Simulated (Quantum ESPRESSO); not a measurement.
CaH2O2 (Portlandite) under changes of volume

One of the cells (10.957 Å³/atom); the others are scaled copies at fixed shape and fractional positions:

```
Ca O H
1.0
     3.58900    0.00000    0.00000
    -1.79450    3.10817    0.00000
     0.00000    0.00000    4.91100
Ca O H
1 2 2
Direct
  0.00000 0.00000 0.00000
  0.66667 0.33333 0.23410
  0.33333 0.66667 0.76590
  0.66667 0.33333 0.42850
  0.33333 0.66667 0.57150
```

* Program: Quantum ESPRESSO 7.5
* Functional: PBE
* Potentials or basis: SSSP 1.3 efficiency PBE
* Cutoff: 816 eV
* Density cutoff: 6531 eV
* k mesh: 9 × 9 × 6
* Occupations: fermi-dirac, width 0.05 eV
* Spin: no spin polarisation

```csv
volume (Å³/atom),energy over the lowest point (meV/atom),pressure (GPa),gap on the mesh (eV),largest force (eV/Å)
10.299,?,?,?,?
10.518,15.98,6.8,4.43,1.567
10.738,7.90,4.6,4.35,1.193
10.957,2.71,2.5,4.27,0.840
11.176,0.16,0.7,4.19,0.597
11.395,0.00,-0.9,4.12,0.386
11.614,2.00,-2.4,4.05,0.185
```

Problem. What does the run at 10.299 Å³/atom give?

Solution. Energy over the lowest point 27.26 meV/atom; pressure 9.2 GPa; gap on the mesh 4.52 eV; largest force 1.964 eV/Å.

Worked out: A Birch-Murnaghan fit of order 3 (a polynomial in V^(-2/3)) to the other rows has its minimum at 11.30 Å³/atom with B0 = V·E''(V) = 85 GPa and B' = 3.7 at fixed shape and positions, which overstates the stiffness. It gives 27.20 meV/atom at 10.299 Å³/atom, against the run's 27.26, and -dE/dV = 9.4 GPa, against 9.2. A straight line through the other rows of the gap, of slope -3.85 eV per unit of ln V (its deformation potential), extrapolates to 4.51 eV, against the run's 4.52.

Energies are extrapolated to zero smearing.

Caveats: an odd mesh through Γ misses points on the zone boundary, where band edges often lie; forces of over 1 eV/Å show positions far from the minimum, so gaps and moduli don't describe the material at rest (some runs).

Time and hardware: 7 timed runs behind this (PBE single point; inputs of 5 atoms) needed 53 to 70 s of wall time each (median 61 s), on one thread of Arm Neoverse V1. Launch command: `OMP_NUM_THREADS=1 pw.x -in pw.in > pw.out`. The hosts were shared with other jobs.
